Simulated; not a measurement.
# Ni3Sn: one candidate structure

Where does Ni3Sn go from the start given, structure reported for this formula (Fm-3m, No. 225)?

Method: DFT r2SCAN, scalar-relativistic, plane waves, PAW.

## (1) The system as given

Symmetry: Fm-3m, No. 225, cubic system. Conventional cell: a = 5.980 Å, b = 5.980 Å, c = 5.980 Å, α = 90.00°, β = 90.00°, γ = 90.00°. Ni (site symmetry m-3m) has 8 Ni at 2.59 Å as nearest neighbours. Around Ni (site symmetry -43m) lie 4 Ni at 2.59 Å and 4 Sn at 2.59 Å. Around Sn (site symmetry m-3m) lie 8 Ni at 2.59 Å.

Structure file:

```
CELL_PARAMETERS angstrom
0.00000 2.99000 2.99000
2.99000 0.00000 2.99000
2.99000 2.99000 0.00000
ATOMIC_POSITIONS crystal
Ni 0.50000 0.50000 0.50000
Ni 0.25000 0.25000 0.25000
Ni 0.75000 0.75000 0.75000
Sn 0.00000 0.00000 0.00000
```

## (2) A first look at the start

input.yaml

```yaml
crystal:
  lattice:
    - [0.0, 2.99, 2.99]
    - [2.99, 0.0, 2.99]
    - [2.99, 2.99, 0.0]
  atoms:
    - { symbol: Ni, position: [0.5, 0.5, 0.5], spin: 2.0 }
    - { symbol: Ni, position: [0.25, 0.25, 0.25], spin: 2.0 }
    - { symbol: Ni, position: [0.75, 0.75, 0.75], spin: 2.0 }
    - { symbol: Sn, position: [0.0, 0.0, 0.0] }
basis:
  ecutwfc: 500
kpoints:
  mp_grid: { grid: [6, 6, 6] }
hamiltonian:
  xc: r2scan
scf:
  occupations: { method: gaussian, width: 0.1 }
  lower_state_search: "off"
output:
  forces: true
  stress: true
  eigenvalues: true
  populations: true
magnetization:
  spin_polarized: true
```

Launch:

```bash
$ dft run input.yaml --threads 1 --pin off --max-ram 2560MiB --backend cpu --events-out ev --progress --plain --runs-dir out
```

Output:

```text
[... 75 lines left out ...]
SCF 1 converged in 35 iterations: F = -23574.719008 eV  dr2 = 3.90e-11
this state was not tested for a lower state beside it, because the mixer in use, unlike msr1, does not test its closes by its own steps (another_mixer; see scf.mixing.algorithm and scf.lower_state_search)
SCF converged after 35 iterations
Magnetization: 0.0000 μB (34.0000 up, 34.0000 down)
Absolute magnetization: 0.0001 μB (∫|ρ↑−ρ↓|, with the PAW one-centre terms)
Spin contamination: 0.0000 ħ² per cell (⟨S²⟩ above its minimum at these occupations)
Per-site moments (μB) at R_I (Å): [(-2.231669658666718e-5, 1.068134082392632), (1.4302335141183858e-5, 1.068134082392632), (1.4302335141172168e-5, 1.068134082392632), (-2.392120896133667e-7, 1.068134082392632)]
Free energy (F): -23574.719008 eV
Harris-Foulkes:  -23574.719008 eV  (|F-HF|=3.46e-10)
Internal energy: -23574.700249 eV  (E = F + TS)
E sigma→0 (E₀):  -23574.709629 eV
Entropy (-TS):   -0.018759 eV (-4.690 meV/atom)
Fermi energy:    16.667050 eV
--- Per-component energies (eV) ---
  E_band       = -987.824069
  E_kinetic    = 1040.768491
  E_local      = -11805.471879  (includes V_loc(G=0)·N_el)
  E_nonlocal   = 1909.922096
  E_hartree    = 5187.832673
  E_xc         = -607.713499
  E_vxc        = -450.937769  (∫ρ·V_xc dr)
  E_paw        = -9116.396915  (= ΣΔE_a)
  E_vpaw       = -2090.022890  (= ΣTr[D̂ρ^β])
  E_aug_tail   = 0.000703  (compensation charges beyond the density's cutoff)
  E_vtau       = 32.251541  (kinetic-family band-sum trace: ∫τ·v_τ [+ j·A + Jᵃ·Aᵃ] dr)
  E_ewald      = -10183.477033
  E_core_change = -0.164886  (= ΣΔE_core)
  E_smearing   = -0.018759  (= −TS)
  E_closure    = 0.000000  (closes the sum)
  Σ components = -23574.719008   (vs F -23574.719008, Δ=0.00e0)
--- Forces (eV/Å), atoms counted from 1 ---
  atom   1  Ni     0.00000000    -0.00000000     0.00000000
  atom   2  Ni    -0.00000000     0.00000000     0.00000000
  atom   3  Ni    -0.00000000    -0.00000000    -0.00000000
  atom   4  Sn    -0.00000000     0.00000000    -0.00000000
  max |Σ_I F_I| component: 3.24e-17 eV/Å
--- Stress (GPa, compression-positive) ---
       -9.246710       0.000000       0.000000
        0.000000      -9.246710      -0.000000
        0.000000       0.000000      -9.246710
  P = ⅓ Tr σ = -9.2467 GPa (-92.467 kbar)
--- Band table (eV; the first three rows and the last of 32) ---
  k-point 0 ↑: bands = ["-89.8370", "-89.8342", "-89.5906", "-48.7872", "-48.7872", "-48.7872", "-48.7782", "-48.7782", "-48.7782", "-48.5273", "-48.5273", "-48.5273", "-5.4050", "-5.4050", "-5.4050", "-5.3449", "-5.3449", "5.1726", "13.0935", "13.0935", "13.0935", "13.5897", "13.5897", "14.5653", "14.5653", "14.5653", "15.7582", "15.7582", "15.7582", "15.9161", "15.9161", "15.9628", "15.9628", "20.3303", "20.7134", "20.7134", "20.7134", "21.8294", "21.8294", "21.8294", "23.5279", "23.7099", "23.7099", "23.7099", "28.5182"]
  k-point 1 ↑: bands = ["-89.8368", "-89.8344", "-89.5906", "-48.7879", "-48.7869", "-48.7869", "-48.7788", "-48.7788", "-48.7772", "-48.5277", "-48.5271", "-48.5271", "-5.4051", "-5.4021", "-5.4021", "-5.3437", "-5.3437", "5.5371", "12.6048", "13.0356", "13.0356", "13.7958", "13.7958", "14.4621", "14.5144", "14.5144", "15.3921", "15.5451", "15.5451", "15.9300", "15.9300", "15.9994", "15.9994", "18.3998", "20.1708", "20.1708", "20.5495", "22.0569", "22.0569", "22.6961", "23.7454", "23.9629", "23.9629", "26.4145", "29.8421"]
  k-point 2 ↑: bands = ["-89.8362", "-89.8348", "-89.5908", "-48.7868", "-48.7862", "-48.7862", "-48.7801", "-48.7801", "-48.7780", "-48.5283", "-48.5265", "-48.5265", "-5.4054", "-5.3970", "-5.3970", "-5.3404", "-5.3404", "6.5595", "11.0466", "13.0038", "13.0038", "14.1255", "14.1255", "14.1796", "14.4612", "14.4612", "15.1067", "15.2165", "15.2165", "15.8850", "15.8850", "16.0083", "16.0083", "16.8337", "19.8082", "19.8082", "20.2419", "21.1803", "21.1803", "22.8398", "25.8647", "26.0112", "26.0112", "31.1329", "32.2990"]
  k-point 15 ↓: bands = ["-89.8356", "-89.8352", "-89.5909", "-48.7950", "-48.7893", "-48.7891", "-48.7789", "-48.7733", "-48.7726", "-48.5295", "-48.5264", "-48.5249", "-5.4118", "-5.3912", "-5.3808", "-5.3517", "-5.3317", "8.3354", "10.7760", "12.0358", "12.4162", "13.8059", "14.2241", "14.2977", "14.4578", "14.6761", "14.8563", "15.0858", "15.3765", "15.6571", "15.8607", "15.9011", "16.0690", "16.1484", "16.2247", "16.2885", "21.0021", "21.7680", "24.7426", "25.4229", "29.0034", "29.9488", "29.9703", "30.9940", "31.5432"]
--- Löwdin populations: 4 sites ---
  site symbol       q [e]    m [muB]
     0     Ni     17.6664    -0.0000
     1     Ni     17.6249     0.0000
     2     Ni     17.6249     0.0000
     3     Sn     14.5151     0.0000
  spilling = 0.008364 (of n_electrons = 68.000000)
```

Run time: 51 s. Hardware: 1 thread of an Arm CPU, shared host; peak memory 0.52 GiB.

Per atom:

```
atom  Löwdin electrons
 Ni1             17.67
 Ni2             17.62
 Ni3             17.62
 Sn4             14.51
```

The Löwdin counts miss 0.57 of the 68 electrons, which the atomic orbitals do not span, so they are no charges.

The probe gives pressure -9.2 GPa, largest force 0.00 eV/Å, gap on this mesh none (metal). Stress or forces are large, so a loose relaxation on a coarse mesh comes first.

[end of part 1 of 3]
